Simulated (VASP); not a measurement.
# AlAs (P6_3mc) in VASP: equation of state, part 2 of 2

VASP 6.6.1.

## Step 3: Equation of state, PBE, 21.90 Å³/atom (volume scaled by 0.96)

The input, INCAR:

```
SYSTEM = AlAs
PREC = Accurate
ENCUT = 520
EDIFF = 1E-7
ISMEAR = -1
SIGMA = 0.05
LREAL = .False.
LASPH = .True.
NELM = 80
ALGO = Normal
ISIF = 2
LWAVE = .False.
LCHARG = .False.
GGA = PE
NBANDS = 16
```

The input, KPOINTS:

```
regular mesh
0
Gamma
  8 8 4
  0 0 0
```

The input, POSCAR:

```
AlAs
1.0
    3.9483010149      0.0000000000      0.0000000000
   -1.9741505075      3.4193289807      0.0000000000
    0.0000000000      0.0000000000      6.4889048454
As Al
2 2
Direct
    0.6666666667      0.3333333333      0.8753170000
    0.3333333333      0.6666666667      0.3753170000
    0.6666666667      0.3333333333      0.5006830000
    0.3333333333      0.6666666667      0.0006830000
```

Potentials or basis: VASP PAW PBE potentials, release 64 (As, Al).

Run with:

```sh
cat potpaw_PBE.64/As/POTCAR potpaw_PBE.64/Al/POTCAR > POTCAR
mpirun -np 1 vasp_std > vasp.out
```

Wall time 19 s (1 thread of AMD EPYC 9R45 (Zen 5), shared host); peak memory 0.17 GiB.

Results (log left out):

| Property | Result |
| --- | --- |
| Free energy | -18.6454 eV |
| Pressure | 5.7 GPa |
| Largest force | 0.020 eV/Å |
| Band gap on the k mesh | 1.71 eV, indirect (least direct gap 1.91 eV) |

## Step 4: Equation of state, PBE, 22.36 Å³/atom (volume scaled by 0.98)

The input, INCAR:

```
SYSTEM = AlAs
PREC     = Accurate       ! precision mode
ENCUT    = 520            ! plane-wave cutoff, eV
EDIFF    = 1E-7           ! SCF threshold, eV
ISMEAR   = -1             ! smearing method
SIGMA    = 0.05           ! smearing width, eV
LREAL    = .False.        ! projectors in reciprocal space
LASPH    = .True.         ! aspherical terms in the spheres
NELM     = 80             ! most SCF steps
ALGO     = Normal         ! electronic algorithm
ISIF     = 2              ! what is computed and relaxed
LWAVE    = .False.        ! write WAVECAR
LCHARG   = .False.        ! write CHGCAR
GGA      = PE             ! functional
NBANDS   = 16             ! bands
```

The input, KPOINTS:

```
Automatic mesh
0
Gamma
  8 8 4
  0 0 0
```

The input, POSCAR:

```
AlAs
1.0
    3.9755315376      0.0000000000      0.0000000000
   -1.9877657688      3.4429113051      0.0000000000
    0.0000000000      0.0000000000      6.5336573275
As Al
2 2
Direct
    0.6666666667      0.3333333333      0.8753170000
    0.3333333333      0.6666666667      0.3753170000
    0.6666666667      0.3333333333      0.5006830000
    0.3333333333      0.6666666667      0.0006830000
```

Run with:

```sh
cat potpaw_PBE.64/As/POTCAR potpaw_PBE.64/Al/POTCAR > POTCAR
mpirun -np 1 vasp_std > vasp.out
```

Wall time 21 s (1 thread of AMD EPYC 9R45 (Zen 5), shared host); peak memory 0.17 GiB.

The run converged. Its results:

| Item | Value |
| --- | --- |
| Free energy | -18.6999 eV |
| Pressure | 3.9 GPa |
| Largest force | 0.015 eV/Å |
| Band gap on the k mesh | 1.73 eV, indirect (least direct gap 1.85 eV) |

## Step 5: Equation of state, PBE, 23.27 Å³/atom (volume scaled by 1.02)

The input, INCAR:

```
SYSTEM = AlAs
PREC = Accurate ; ENCUT = 520
EDIFF = 1E-7 ; ISMEAR = -1
SIGMA = 0.05 ; LREAL = .False.
LASPH = .True. ; NELM = 60
ALGO = Normal ; ISIF = 2
LWAVE = .False. ; LCHARG = .False.
GGA = PE ; NBANDS = 16
```

KPOINTS is that of step 4.

The input, POSCAR:

```
AlAs
1.0
    4.0289007454      0.0000000000      0.0000000000
   -2.0144503727      3.4891303948      0.0000000000
    0.0000000000      0.0000000000      6.6213678921
As Al
2 2
Direct
    0.6666666667      0.3333333333      0.8753170000
    0.3333333333      0.6666666667      0.3753170000
    0.6666666667      0.3333333333      0.5006830000
    0.3333333333      0.6666666667      0.0006830000
```

Run with:

```sh
cat potpaw_PBE.64/As/POTCAR potpaw_PBE.64/Al/POTCAR > POTCAR
mpirun -np 1 vasp_std > vasp.out
```

Run time: 24 s. Hardware: 1 thread of AMD EPYC 9R45 (Zen 5), shared host; peak memory 0.18 GiB.

Results (log left out):

```
Free energy            : -18.7525 eV
Pressure               : 0.8 GPa
Largest force          : 0.007 eV/Å
Band gap on the k mesh : 1.72 eV, direct
```

## Step 6: Equation of state, PBE, 23.73 Å³/atom (volume scaled by 1.04)

The input, INCAR:

```
SYSTEM = AlAs
ALGO     = Normal         ! electronic algorithm
EDIFF    = 1E-7           ! SCF threshold, eV
ENCUT    = 520            ! plane-wave cutoff, eV
GGA      = PE             ! functional
ISIF     = 2              ! what is computed and relaxed
ISMEAR   = -1             ! smearing method
LASPH    = .True.         ! aspherical terms in the spheres
LCHARG   = .False.        ! write CHGCAR
LREAL    = .False.        ! projectors in reciprocal space
LWAVE    = .False.        ! write WAVECAR
NBANDS   = 16             ! bands
NELM     = 80             ! most SCF steps
PREC     = Accurate       ! precision mode
SIGMA    = 0.05           ! smearing width, eV
```

The input, KPOINTS:

```
k-points
0
Gamma
  8 8 4
  0 0 0
```

The input, POSCAR:

```
AlAs
1.0
    4.0550631716      0.0000000000      0.0000000000
   -2.0275315858      3.5117877205      0.0000000000
    0.0000000000      0.0000000000      6.6643649922
As Al
2 2
Direct
    0.6666666667      0.3333333333      0.8753170000
    0.3333333333      0.6666666667      0.3753170000
    0.6666666667      0.3333333333      0.5006830000
    0.3333333333      0.6666666667      0.0006830000
```

Potentials or basis: VASP PAW PBE potentials, release 64 (As, Al).

Run with:

```sh
cat potpaw_PBE.64/As/POTCAR potpaw_PBE.64/Al/POTCAR > POTCAR
mpirun -np 1 vasp_std > vasp.out
```

OUTCAR:

```text
SYSTEM = AlAs
   EDIFF = 1E-7
   ENCUT = 520
   GGA = PE
   ISIF = 2
   ISMEAR = -1
   LASPH = .True.
   LREAL = .False.
   NELM = 80
   PREC = Accurate

 Found     30 irreducible k-points:

 Following reciprocal coordinates:
            Coordinates               Weight
  0.000000  0.000000  0.000000      1.000000
  0.125000  0.000000  0.000000      6.000000
  0.250000  0.000000  0.000000      6.000000
  0.375000  0.000000  0.000000      6.000000
  0.500000  0.000000  0.000000      3.000000
  0.125000  0.125000  0.000000      6.000000
   k-points           NKPTS =     30   k-points in BZ     NKDIM =     30   number of bands    NBANDS=     16
   number of dos      NEDOS =    301   number of ions     NIONS =      4
   total plane-waves  NPLWV =  45000
   dimension x,y,z NGX =    30 NGY =   30 NGZ =   50
   dimension x,y,z NGXF=    60 NGYF=   60 NGZF=  100
   ions per type =               2   2
   NGX,Y,Z   is equivalent  to a cutoff of  12.30, 12.30, 12.47 a.u.
   NGXF,Y,Z  is equivalent  to a cutoff of  24.60, 24.60, 24.95 a.u.
 SYSTEM =  AlAs
   PREC   = accura    normal or accurate (medium, high low for compatibility)
   ISTART =      0    job   : 0-new  1-cont  2-samecut
   ICHARG =      2    charge: 1-file 2-atom 10-const
   ISPIN  =      1    spin polarized calculation?
   LNONCOLLINEAR =      F non collinear calculations
   LSORBIT =      F    spin-orbit coupling
   LASPH  =      T    aspherical Exc in radial PAW
   ENCUT  =  520.0 eV  38.22 Ry    6.18 a.u.   7.54  7.54 12.39*2*pi/ulx,y,z
   NELM   =     80;   NELMIN=  2; NELMDL= -5     # of ELM steps
[... 52 lines left out ...]
 fundamental gap:      1.6578133105
 Fermi energy:         4.4396891514

 k-point     1 :       0.0000    0.0000    0.0000
  band No.  band energies     occupation
      1      -8.1142      2.00000
      2      -6.7965      2.00000
      3      -1.8738      2.00000
      4       2.6706      2.00000
      5       2.6706      2.00000
      6       3.4885      2.00000
[... 91 lines left out ...]
      3      -1.5846      2.00000
      4       0.7588      2.00000
      5       1.2132      2.00000
      6       1.9854      2.00000
[... 8 lines left out ...]
     15       9.5221      0.00000
     16      10.3483      0.00000

 [... further k-points ...]
[... 5 lines left out ...]
  --------------------------------------------------------------------------------------
  -------------------------------------------------------------------------------------
  Total       -0.2895390     -0.2895390     -0.3113054      0.0000000      0.0000000      0.0000000
  in kB       -4.8880199     -4.8880199     -5.2554827      0.0000000      0.0000000      0.0000000
  external PRESSURE =      -5.0105075 kB  Pullay stress =       0.0000000 kB

 VOLUME and BASIS-vectors are now :
 -----------------------------------------------------------------------------
  energy-cutoff  :      520.00
  volume of cell :       94.90
      direct lattice vectors                 reciprocal lattice vectors
     4.055063172  0.000000000  0.000000000     0.246605283  0.142377626  0.000000000
    -2.027531586  3.511787721  0.000000000     0.000000000  0.284755253  0.000000000
     0.000000000  0.000000000  6.664364992     0.000000000  0.000000000  0.150051806

 POSITION                                       TOTAL-FORCE (eV/Angst)
 -----------------------------------------------------------------------------------
      2.02753      1.17060      5.83343        -0.000000      0.000000     -0.003026
     -0.00000      2.34119      2.50125         0.000000     -0.000000     -0.003026
      2.02753      1.17060      3.33673         0.000000     -0.000000      0.003026
     -0.00000      2.34119      0.00455        -0.000000      0.000000      0.003026
 -----------------------------------------------------------------------------------
    total drift:                               -0.000000     -0.000000     -0.000276

  FREE ENERGIE OF THE ION-ELECTRON SYSTEM (eV)
  ---------------------------------------------------
  free  energy   TOTEN  =       -18.7541766887 eV

  energy  without entropy=      -18.7541766865  energy(sigma->0) =      -18.75417669
```

Run time: 22 s. Hardware: 1 thread of AMD EPYC 9R45 (Zen 5), shared host; peak memory 0.18 GiB.

What came out:

```yaml
Free_energy: -18.7542 eV
Pressure: -0.5 GPa
Largest_force: 0.003 eV/Å
Band_gap_on_the_k_mesh: 1.66 eV, direct
```

## Step 7: Equation of state, PBE, 24.18 Å³/atom (volume scaled by 1.06)

The input, INCAR:

```
SYSTEM = AlAs
  ALGO = Normal
  EDIFF = 1E-7
  ENCUT = 520
  GGA = PE
  ISIF = 2
  ISMEAR = -1
  LASPH = .TRUE.
  LCHARG = .FALSE.
  LREAL = .FALSE.
  LWAVE = .FALSE.
  NBANDS = 16
  NELM = 60
  PREC = Accurate
  SIGMA = 0.05
```

The input, KPOINTS:

```
k-points
0
G
  8 8 4
  0 0 0
```

The input, POSCAR:

```
AlAs
1.0
    4.0808922958      0.0000000000      0.0000000000
   -2.0404461479      3.5341563983      0.0000000000
    0.0000000000      0.0000000000      6.7068143214
As Al
2 2
Direct
    0.6666666667      0.3333333333      0.8753170000
    0.3333333333      0.6666666667      0.3753170000
    0.6666666667      0.3333333333      0.5006830000
    0.3333333333      0.6666666667      0.0006830000
```

Run with:

```sh
cat potpaw_PBE.64/As/POTCAR potpaw_PBE.64/Al/POTCAR > POTCAR
mpirun -np 1 vasp_std > vasp.out
```

Wall time 23 s (1 thread of AMD EPYC 9R45 (Zen 5), shared host); peak memory 0.18 GiB.

Results (log left out):

| Property | Result |
| --- | --- |
| Free energy | -18.7416 eV |
| Pressure | -1.7 GPa |
| Band gap on the k mesh | 1.57 eV, direct |

## Step 8: Equation of state, PBE

No new run: the results of the series are fitted here.

Results:

- Equilibrium volume: 23.55 Å³/atom
- Bulk modulus at fixed shape and positions: 67 GPa
- Pressure derivative of the bulk modulus: 4.3

Energy against volume, from the lowest point:
```csv
volume (Å³/atom),energy (meV/atom)
21.445,46.21
21.901,27.19
22.357,13.57
22.813,4.80
23.270,0.42
23.726,0.00
24.182,3.14
```

Caveat: the cell was scaled at fixed shape and fractional positions, which overstates the stiffness of a crystal with free parameters, most of all of layers and chains.
